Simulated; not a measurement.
Input and command of a calculation (plane waves; scalar-relativistic PAW potentials unless the input names others):

```yaml
crystal:
  lattice:
    - [-1.40232, 1.40232, 1.40232]
    - [1.40232, -1.40232, 1.40232]
    - [1.40232, 1.40232, -1.40232]
  atoms:
    - { symbol: Co, position: [0.0, 0.0, 0.0], spin: 1.99 }
basis:
  ecutwfc: 420
kpoints:
  mp_grid: { grid: [20, 20, 20] }
hamiltonian:
  xc: pbe
scf:
  max_iter: 75
output:
  forces: true
  eigenvalues: true
  stress: true
magnetization:
  spin_polarized: true
```

```bash
dft run input.yaml --threads 1 --pin off --max-ram 2560MiB --backend cpu --events-out ev --progress --plain --runs-dir out
```

Q: What is wrong with this input?

A: The program refuses it, because of no occupation method (scf.occupations: {"method": "gaussian", "width": 0.1} → not typed). With the sound run's settings it is accepted.

Abridged log:
```
Error: YAML parse error: `scf.occupations.method` is required: fixed only where the cell keeps a band gap throughout the run, explicit beside scf.occupations.values (under evaluate: without them), else a smearing such as fermi_dirac (scf.occupations.width is optional; its entry in the input reference gives the default)
```